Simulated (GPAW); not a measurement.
Set up this calculation in GPAW 26.7.0, as an ASE script.

| Quantity | Value |
| --- | --- |
| Task | relaxation of cell and atoms |
| Functional | BLYP |
| Dispersion | D3(BJ) |
| Potentials or basis | PAW data sets generated in the run's folder for this functional |
| Cutoff | 600 eV |
| Basis | pw |
| k mesh | 8 × 8 × 8 |
| Occupations | fermi-dirac, width 0.05 eV |
| Spin | no spin polarisation |
| Eigensolver | davidson |
| Maxiter | 150 |
| Optimizer | BFGS |
| Fmax | 0.01 eV/Å |
| Max steps | 100 |
| Convergence | density=1e-05 forces=0.0001 |

The structure of GaAs lies in POSCAR:

```
GaAs
1.0
    0.0000000000      2.8268500000      2.8268500000
    2.8268500000      0.0000000000      2.8268500000
    2.8268500000      2.8268500000      0.0000000000
As Ga
1 1
Direct
    0.7500000000      0.7500000000      0.7500000000
    0.0000000000      0.0000000000      0.0000000000
```

These files were run (other wordings do the same):

run.py

```python
from ase.calculators.mixing import SumCalculator
from ase.filters import FrechetCellFilter
from ase.io import read, write
from ase.optimize import BFGS
from dftd3.ase import DFTD3
from gpaw import GPAW, PW, setup_paths

setup_paths.insert(0, '.')

atoms = read('POSCAR')

calc = GPAW(mode=PW(600),
            xc='BLYP',
            kpts={'size': (8, 8, 8), 'gamma': True},
            occupations={'name': 'fermi-dirac', 'width': 0.05},
            nbands=11,
            convergence={'density': 1e-05, 'forces': 0.0001},
            eigensolver='davidson',
            maxiter=150,
            txt='gpaw.txt')
atoms.calc = SumCalculator([calc, DFTD3(method='blyp', damping='d3bj')])
opt = BFGS(FrechetCellFilter(atoms), trajectory='relax.traj', logfile='-')
done = opt.run(fmax=0.01, steps=100)
calc.write('gs.gpw')
write('result.traj', atoms)
print('Converged:', done)
print('Cell:', atoms.cell.cellpar().round(4))
print('Volume:', round(atoms.get_volume(), 4))
print(atoms.get_scaled_positions().round(5))
```

Potentials or basis: PAW data sets generated in the run's folder for this functional, pw.

The run is started by

```console
$ gpaw-setup -f BLYP As Ga
$ OMP_NUM_THREADS=1 python run.py
```

It gave:

```
Relaxed volume                         : 23.16 Å³/atom
Relaxed cell                           : a = 4.031 Å, b = 4.031 Å, c = 4.031 Å, α = 60.00°, β = 60.00°, γ = 60.00°
Space group after relaxing (to 0.05 Å) : F-43m (No. 216)
Energy gained by relaxing              : 3.2 meV/atom
Ionic steps                            : 3
Pressure after relaxing                : 0.1 GPa
Band gap on the k mesh                 : 0.24 eV, direct
Dispersion energy per atom             : -0.725 eV
```

Caveat: the real-space grid changes only in steps as the cell moves.

Run time: 31 s on 1 thread of Arm Neoverse V1 (shared host), peak memory 0.18 GiB.
